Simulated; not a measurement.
A plane-wave DFT run (scalar-relativistic PAW potentials unless the input names others): input and command.

```yaml
crystal:
  lattice:
    - [2.9985849682, 0.0, 0.0]
    - [0.0, 3.26409453, 0.0]
    - [0.0, 0.0, 4.6959910245]
  atoms:
    - { symbol: Si, position: [0.5, 0.5, 0.843630132] }
    - { symbol: Si, position: [0.0, 0.0, 0.156369868] }
    - { symbol: Ni, position: [0.5, 0.5, 0.3427640236] }
    - { symbol: Ni, position: [0.0, 0.0, 0.6572359764] }
basis:
  ecutwfc: 420
kpoints:
  mp_grid: { grid: [14, 12, 10] }
hamiltonian:
  xc: pbe
  pseudopotentials: { kind: nc }
scf:
  occupations: { method: fermi_dirac, width: 0.15 }
  max_iter: 100
output:
  forces: true
  eigenvalues: true
  stress: true
magnetization:
  spin_polarized: true
  spin_orbit: true
```

```bash
dft run input.yaml --threads 2 --pin off --max-ram 7168MiB --backend cpu --events-out ev --progress --plain --runs-dir out
```

Task: What is wrong with this input?

Result: The program refuses it, because of spin-orbit coupling on scalar files and without noncollinear: true (magnetization: not typed → {"spin_polarized": true, "spin_orbit": true}; hamiltonian.pseudopotentials: not typed → {"kind": "nc"}). Without those keys it is accepted.

Abridged log:
```
Error: 2 input errors — fix all and re-run
  1. inconsistent input (magnetization.spin_orbit, magnetization.noncollinear): true requires noncollinear: true — spin–orbit coupling acts on 2-spinor wavefunctions; set both flags
  2. inconsistent input (magnetization.spin_orbit, hamiltonian.pseudopotentials.kind): true requires a fully-relativistic hamiltonian.pseudopotentials.kind (nc_fr or paw_fr), or kind: all_electron without datasets and paw, which then solves Dirac's equation on LAPW. paw_fr resolves this project's PAW files (source: dft) by j as it reads them
```